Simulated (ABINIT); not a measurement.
Crystal: CrB2.

```
Cr B
1.0
     2.97000    0.00000    0.00000
    -1.48500    2.57210    0.00000
     0.00000    0.00000    3.07000
Cr B
1 2
Direct
  0.00000 0.00000 0.00000
  0.66667 0.33333 0.50000
  0.33333 0.66667 0.50000
```

Base run:

| Quantity | Value |
| --- | --- |
| Program | ABINIT 10.8.3 (patched build) |
| Functional | LDA |
| Potentials or basis | JTH PAW PBE v2.0 |
| Cutoff | 626 eV |
| k mesh | 10 × 10 × 9 |
| Occupations | fermi-dirac, width 0.05 eV |
| Spin | collinear spin, ferromagnetic start |
| Starting moments | [3.0, 0.0, 0.0] μB |
| Hubbard terms | Cr d U = 6 eV |

Its results: band gap on the k mesh none (metal or under the smearing width); pressure 7.5 GPa; net moment 2.51 μB per cell; site moments Cr +2.65; B -0.10 μB.

Question: The run is repeated on the same cell with these changes: hubbard terms from Cr d U = 6 eV to Cr d U = 4 eV. What comes out?

Answer: Band gap on the k mesh none (metal or under the smearing width); pressure -0.4 GPa; net moment 2.27 μB per cell; site moments Cr +2.37; B -0.08 μB.

Caveats: the PAW data sets were made with another functional, which shifts forces and pressure a little; a cell with one magnetic atom can't hold antiferromagnetic order, which such compounds often take; the U is typed as a test and isn't derived for this compound; the atomic spheres overlap.

Timing: of two timed runs behind this (LDA+U single point; inputs of 3 atoms), the shorter took 94 s of wall time and the longer 95 s, on one thread of Arm Neoverse V1. Launch command: `abinit run.abi > log 2>&1`. The hosts were shared with other jobs.
